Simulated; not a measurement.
Space group Ama2 (No. 40). a = 6.111 Å, b = 5.600 Å, c = 5.508 Å, α = 90.00°, β = 90.00°, γ = 90.00°
| atom | site | symmetry | x | y | z |
| --- | --- | --- | --- | --- | --- |
| Li | 4a | ..2 | 0.5000 | 0.0000 | 0.5013 |
| H | 4b | m.. | 0.2500 | 0.5705 | 0.5599 |
| S | 4b | m.. | 0.7500 | 0.2632 | 0.7358 |

Equation of state of this LiHS structure (not necessarily the ground state), with shape and atoms relaxed at each volume where symmetry leaves them free. All numbers below come from an electronic-structure code, DFT r2SCAN, scalar-relativistic, plane waves, PAW.

Plane waves to 500 eV, a k mesh through Γ of 4×6×6 on the computed 6-atom cell and Gaussian smearing (0.02 eV); no spin polarisation.

```
V (Å³/atom) E − E(largest V) (meV/atom) P (GPa) gap on mesh (eV)
     13.826                        10.71     3.73              3.84
     14.297                         1.44     2.66              3.84
     14.768                        -4.81     1.64              3.88
     15.240                        -8.30     0.77              3.92
     15.711                        -9.39     0.01              3.95
     16.182                        -8.48    -0.62              3.96
     16.654                        -5.83    -1.17              3.97
     17.282                         0.00    -1.78              3.98
```

**Question.** Fit a third-order Birch–Murnaghan equation to E(V).

**Answer.** V0 = 15.73 Å³/atom, B0 = 23 GPa, B0' = 3.9.

Cost: 8 runs of about 9.8 core-minutes in all, on Arm Neoverse V1 (shared hosts).